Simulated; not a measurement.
Rb: levels along high-symmetry lines

```
CELL_PARAMETERS angstrom
-2.95451 2.95451 2.73085
2.95451 -2.95451 2.73085
2.95451 2.95451 -2.73085
ATOMIC_POSITIONS crystal
Rb 0.00000 0.00000 0.00000
```

The cell is the one relaxed in the Materials Project (mp-639755), not relaxed further here; entries there can be hypothetical.

These are results of DFT, r2SCAN, all-electron LAPW, scalar-relativistic, not measurements.

Numerical set-up: a Γ-centred 10×10×10 k mesh, Fermi–Dirac smearing of 0.08 eV, basis error target 0.5 meV/atom, no spin polarisation.

Points in fractions of the reciprocal vectors of this cell: Γ (0, 0, 0), X (0, 0, 0.5), M (-0.5, 0.5, 0.5), Z (0.464, 0.464, -0.464), Z0 (-0.464, 0.536, 0.464), P (0.25, 0.25, 0.25). The path joins them by straight lines in the order Γ–X–M–Γ–Z–Z0–M–X–P; legs that retrace an earlier one aren't tabulated. Energies are in eV from the Fermi level.

Question: Metal or insulator at this level of theory?

Answer: No gap opens: metallic or semimetallic.

Question: Tabulate bands 2 to 7, counted from the lowest band of the run, along the path.

Answer: 
| k (1/Å) | point | band 2 | band 3 | band 4 | band 5 | band 6 | band 7 |
| --- | --- | --- | --- | --- | --- | --- | --- |
| 0.00 | Γ | -13.61 | -13.61 | -13.61 | -2.03 | 3.79 | 4.24 |
| 0.11 |  | -13.61 | -13.61 | -13.61 | -1.98 | 3.70 | 4.15 |
| 0.21 |  | -13.63 | -13.62 | -13.61 | -1.80 | 3.35 | 3.96 |
| 0.32 |  | -13.64 | -13.62 | -13.61 | -1.52 | 2.80 | 3.72 |
| 0.43 |  | -13.66 | -13.62 | -13.61 | -1.14 | 2.21 | 3.50 |
| 0.54 |  | -13.68 | -13.63 | -13.61 | -0.69 | 1.61 | 3.33 |
| 0.64 |  | -13.69 | -13.63 | -13.61 | -0.17 | 1.02 | 3.23 |
| 0.75 | X | -13.69 | -13.63 | -13.61 | 0.27 | 0.56 | 3.19 |
| 0.86 |  | -13.69 | -13.64 | -13.61 | 0.33 | 0.58 | 3.23 |
| 0.97 |  | -13.69 | -13.64 | -13.62 | 0.50 | 0.64 | 3.32 |
| 1.07 |  | -13.69 | -13.64 | -13.63 | 0.74 | 0.77 | 3.17 |
| 1.18 |  | -13.68 | -13.65 | -13.65 | 0.88 | 1.08 | 2.88 |
| 1.29 |  | -13.68 | -13.66 | -13.66 | 1.04 | 1.33 | 2.82 |
| 1.40 |  | -13.67 | -13.67 | -13.66 | 1.18 | 1.44 | 2.99 |
| 1.50 | M | -13.67 | -13.67 | -13.66 | 1.24 | 1.46 | 3.12 |
| 1.66 |  | -13.67 | -13.67 | -13.66 | 1.04 | 1.50 | 3.10 |
| 1.81 |  | -13.67 | -13.66 | -13.65 | 0.41 | 1.76 | 3.05 |
| 1.96 |  | -13.66 | -13.65 | -13.64 | -0.35 | 2.20 | 3.06 |
| 2.11 |  | -13.64 | -13.63 | -13.63 | -1.04 | 2.81 | 3.17 |
| 2.26 |  | -13.63 | -13.62 | -13.62 | -1.58 | 3.40 | 3.56 |
| 2.42 |  | -13.62 | -13.61 | -13.61 | -1.92 | 3.66 | 4.12 |
| 2.57 | Γ | -13.61 | -13.61 | -13.61 | -2.03 | 3.79 | 4.24 |
| 2.72 |  | -13.62 | -13.61 | -13.61 | -1.92 | 3.87 | 4.02 |
| 2.87 |  | -13.63 | -13.62 | -13.62 | -1.57 | 3.63 | 3.63 |
| 3.02 |  | -13.65 | -13.63 | -13.63 | -1.03 | 3.09 | 3.29 |
| 3.18 |  | -13.66 | -13.64 | -13.64 | -0.33 | 2.38 | 3.09 |
| 3.33 |  | -13.67 | -13.66 | -13.66 | 0.45 | 1.83 | 3.03 |
| 3.48 |  | -13.67 | -13.67 | -13.66 | 1.12 | 1.46 | 3.06 |
| 3.63 | Z | -13.67 | -13.67 | -13.66 | 1.26 | 1.43 | 3.11 |
| 3.84 |  | -13.67 | -13.66 | -13.65 | 1.17 | 1.30 | 2.80 |
| 4.05 |  | -13.68 | -13.65 | -13.63 | 0.86 | 0.92 | 2.86 |
| 4.25 |  | -13.69 | -13.64 | -13.62 | 0.46 | 0.78 | 2.74 |
| 4.46 |  | -13.69 | -13.64 | -13.62 | 0.46 | 0.78 | 2.74 |
| 4.67 |  | -13.68 | -13.65 | -13.63 | 0.86 | 0.92 | 2.86 |
| 4.87 |  | -13.67 | -13.66 | -13.65 | 1.17 | 1.30 | 2.80 |
| 5.08 | Z0 | -13.67 | -13.67 | -13.66 | 1.26 | 1.43 | 3.11 |
| 5.09 |  | -13.67 | -13.67 | -13.66 | 1.26 | 1.44 | 3.12 |
| 5.11 |  | -13.67 | -13.67 | -13.66 | 1.25 | 1.45 | 3.12 |
| 5.12 |  | -13.67 | -13.67 | -13.66 | 1.25 | 1.45 | 3.12 |
| 5.13 |  | -13.67 | -13.67 | -13.66 | 1.24 | 1.46 | 3.12 |
| 5.14 |  | -13.67 | -13.67 | -13.66 | 1.24 | 1.46 | 3.12 |
| 5.15 |  | -13.67 | -13.67 | -13.66 | 1.24 | 1.46 | 3.12 |
| 5.17 | M | -13.67 | -13.67 | -13.66 | 1.24 | 1.46 | 3.12 |
| 5.92 | X | -13.69 | -13.63 | -13.61 | 0.27 | 0.56 | 3.19 |
| 6.00 |  | -13.69 | -13.64 | -13.61 | 0.30 | 0.58 | 3.08 |
| 6.08 |  | -13.69 | -13.64 | -13.61 | 0.41 | 0.62 | 2.81 |
| 6.16 |  | -13.68 | -13.64 | -13.62 | 0.58 | 0.69 | 2.49 |
| 6.25 |  | -13.68 | -13.65 | -13.62 | 0.80 | 0.81 | 2.15 |
| 6.33 |  | -13.67 | -13.65 | -13.63 | 0.93 | 1.06 | 1.84 |
| 6.41 |  | -13.66 | -13.66 | -13.64 | 1.10 | 1.29 | 1.56 |
| 6.49 | P | -13.66 | -13.65 | -13.65 | 1.31 | 1.31 | 1.39 |

Cost: the run behind this took 9.8 s (wall time) on one thread of Intel Xeon Platinum 8259CL (Skylake/Cascade Lake), with a peak memory of 0.33 GiB. Command: `dft run input.yaml --threads 1 --pin off --max-ram 2048MiB --backend cpu --events-out ev --progress --plain --runs-dir out`. The host was shared, and the program was a development build.
